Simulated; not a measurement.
## AlGaN₂: ab initio molecular dynamics

All numbers below come from DFT PBE, scalar-relativistic, plane waves, PAW. Settings: plane waves to 420 eV, k-mesh 2×2×2 (shifted by 0.5, 0.5, 0.5 steps), Fermi–Dirac smearing 0.078 eV. The mesh is coarse. No spin polarisation.

32 atoms, starting at 1.02 times the perfect crystal's volume (space group P-4m2); Langevin thermostat at 900 K (friction 0.02 fs⁻¹), fixed cell; 101 steps of 2 fs. The run is short and not equilibrated.

First frame:

```yaml
crystal:
  lattice:
    - [0.00000, -6.37851, 4.49270]
    - [0.00000, 6.37851, 4.49270]
    - [-6.37851, 0.00000, -4.49270]
  atoms:
    - { symbol: Al, position: [0.50511, 0.25237, 0.25068] }
    - { symbol: Al, position: [0.25109, 0.52064, 0.26066] }
    - { symbol: Al, position: [0.75240, 0.00605, 0.25419] }
    - { symbol: Al, position: [0.99722, 0.74992, 0.25241] }
    - { symbol: Al, position: [0.74543, 0.51133, 0.75258] }
    - { symbol: Al, position: [0.99139, 0.25320, 0.75027] }
    - { symbol: Al, position: [0.49024, 0.75305, 0.74567] }
    - { symbol: Al, position: [0.23683, 0.00270, 0.74355] }
    - { symbol: Ga, position: [0.74243, 0.25827, 0.99479] }
    - { symbol: Ga, position: [0.48881, 0.48883, 0.99839] }
    - { symbol: Ga, position: [0.00129, 0.00646, 0.00558] }
    - { symbol: Ga, position: [0.25384, 0.75788, 0.99105] }
    - { symbol: Ga, position: [0.99641, 0.50834, 0.50748] }
    - { symbol: Ga, position: [0.24490, 0.25999, 0.49338] }
    - { symbol: Ga, position: [0.74000, 0.75057, 0.49643] }
    - { symbol: Ga, position: [0.49317, 0.01519, 0.49379] }
    - { symbol: N, position: [0.74664, 0.23672, 0.25055] }
    - { symbol: N, position: [0.48455, 0.49211, 0.24620] }
    - { symbol: N, position: [0.98834, 0.99322, 0.25125] }
    - { symbol: N, position: [0.23754, 0.75086, 0.24658] }
    - { symbol: N, position: [0.98397, 0.49745, 0.74585] }
    - { symbol: N, position: [0.23879, 0.24309, 0.74497] }
    - { symbol: N, position: [0.74781, 0.75329, 0.74957] }
    - { symbol: N, position: [0.48771, 0.98602, 0.73588] }
    - { symbol: N, position: [0.51129, 0.27201, 0.50451] }
    - { symbol: N, position: [0.24297, 0.50684, 0.50383] }
    - { symbol: N, position: [0.74015, 0.00220, 0.49931] }
    - { symbol: N, position: [0.00171, 0.75759, 0.49700] }
    - { symbol: N, position: [0.74549, 0.52057, 0.01017] }
    - { symbol: N, position: [0.99752, 0.25478, 0.99678] }
    - { symbol: N, position: [0.50979, 0.75123, 0.99891] }
    - { symbol: N, position: [0.25314, 0.00701, 0.99500] }
```

```yaml
Mean_temperature_over_the_second_half: 897 K
Mean_pressure_over_the_second_half_kinetic_part_included: 0.0 GPa
Mean_potential_energy_above_the_perfect_crystal_relaxed_at_volume_ratio_1;_besides_heat_the_difference_comes_from_the_volume_2_%_larger;_its_own_run_had_another_smearing_without_effect_beside_its_gap: 120 meV/atom
Mean-square_drift_of_Al_from_first_to_last_step_mean_shift_of_all_atoms_removed: 0.03 Å²
Mean-square_drift_of_Ga_from_first_to_last_step_mean_shift_of_all_atoms_removed: 0.03 Å²
Mean-square_drift_of_N_from_first_to_last_step_mean_shift_of_all_atoms_removed: 0.03 Å²
```

Pair distribution functions g(r), second half of the run, up to half the cell's height:

```csv
r (Å),Al-Al,Al-Ga,Al-N,Ga-Ga
1.65,0.0,0.0,0.0,0.0
1.75,0.0,0.0,1.3,0.0
1.85,0.0,0.0,7.7,0.0
1.95,0.0,0.0,7.6,0.0
2.05,0.0,0.0,2.8,0.0
2.15,0.0,0.0,0.3,0.0
2.25,0.0,0.0,0.0,0.0
2.35,0.0,0.0,0.0,0.0
2.45,0.0,0.0,0.0,0.0
2.55,0.0,0.0,0.0,0.0
2.65,0.0,0.0,0.0,0.0
2.75,0.0,0.0,0.0,0.0
2.85,0.0,0.3,0.0,0.0
2.95,0.6,1.2,0.0,1.1
3.05,2.5,4.8,0.0,2.7
```

Along the run (potential energy from its first value; pressure with the kinetic part):

```csv
t (fs),T (K),ΔE_pot (meV/atom),P (GPa)
0.0,872,0.0,-1.8
8.0,599,35.7,-1.4
16.0,679,54.0,-1.1
24.0,787,75.3,-0.7
32.0,584,93.1,-0.3
40.0,783,92.8,0.5
48.0,746,80.2,0.0
56.0,1138,57.8,-0.8
64.0,940,81.6,-0.6
72.0,1024,86.2,0.1
80.0,917,89.8,0.2
88.0,780,101.6,0.1
96.0,863,109.6,0.5
104.0,1179,95.7,0.8
112.0,1096,90.6,0.8
120.0,927,83.2,0.1
128.0,955,61.6,-0.7
136.0,873,64.9,-0.6
144.0,679,92.6,-0.2
152.0,748,80.6,-0.8
160.0,942,72.1,-0.7
168.0,730,92.3,0.2
176.0,884,92.6,0.8
184.0,980,78.4,0.4
192.0,804,91.9,0.2
200.0,794,95.6,0.0
```

Cost: 1 run of about 57 core-minutes (earlier runs that led there not counted), on Intel Xeon Processor @ 2.50GHz (Skylake/Cascade Lake) (shared hosts).